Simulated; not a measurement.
Wanted: the native input for a run.

```yaml
Task: relaxation of cell and atoms
Functional: PBEsol
Potentials_or_basis: built-in PAW
Cutoff: "420 eV (not typed: the program's choice for these potentials)"
k_mesh: 13 × 13 × 13
Occupations: fermi-dirac, width 0.05 eV
Spin: no spin polarisation
Target_pressure: 20 GPa
Target_pressure_GPa: 20
```

Ga:

```
CELL_PARAMETERS angstrom
-1.38440 1.38440 2.31122
1.38440 -1.38440 2.31122
1.38440 1.38440 -2.31122
ATOMIC_POSITIONS crystal
Ga 0.00000 0.00000 0.00000
```

This isn't the form of Ga at room conditions, which is orthorhombic.

The input as run:

input.yaml

```yaml
crystal:
  lattice:
    - [-1.3843987196, 1.3843987196, 2.3112238365]
    - [1.3843987196, -1.3843987196, 2.3112238365]
    - [1.3843987196, 1.3843987196, -2.3112238365]
  atoms:
    - { symbol: Ga, position: [0.0, 0.0, 0.0] }
hamiltonian:
  xc: pbesol
  pseudopotentials: { kind: paw }
kpoints:
  mp_grid: { grid: [13, 13, 13] }
scf:
  occupations: { method: fermi_dirac, width: 0.05 }
output:
  forces: true
  stress: true
  eigenvalues: true
relax:
  f_tol: 0.01
  max_steps: 40
  cell: { stress_tol: 0.05, p_target: 20.0 }
```

Potentials or basis: built-in PAW.

The run is started by

```console
$ dft run input.yaml --threads 2 --pin off --max-ram 5632MiB --backend cpu --events-out ev --progress --plain --runs-dir out
```

It gave:

The relaxed volume is 14.39 Å³/atom and the relaxed cell is a = 2.800 Å, b = 2.800 Å, c = 2.800 Å, α = 124.29°, β = 124.29°, γ = 82.72°. The space group after relaxing (to 0.05 Å) is I4/mmm (No. 139). The energy change on relaxing (the enthalpy is what falls) is +163.1 meV/atom, the ionic steps are 7 and the pressure after relaxing is 20.0 GPa. The band gap on the k mesh is none (metal or under the smearing width).

Caveat: the volume moved by over 15 %; the plane-wave basis is chosen anew once the cell has moved, so the energies of steps on either side of that aren't comparable; the PAW data sets come from PBE, with cores solved anew for the run's functional, which leaves a small shift of forces and pressure.

It took 21 s on 2 threads of Intel(R) Xeon(R) Processor @ 2.50GHz (Skylake/Cascade Lake), with other jobs on the host, peak memory 0.36 GiB.
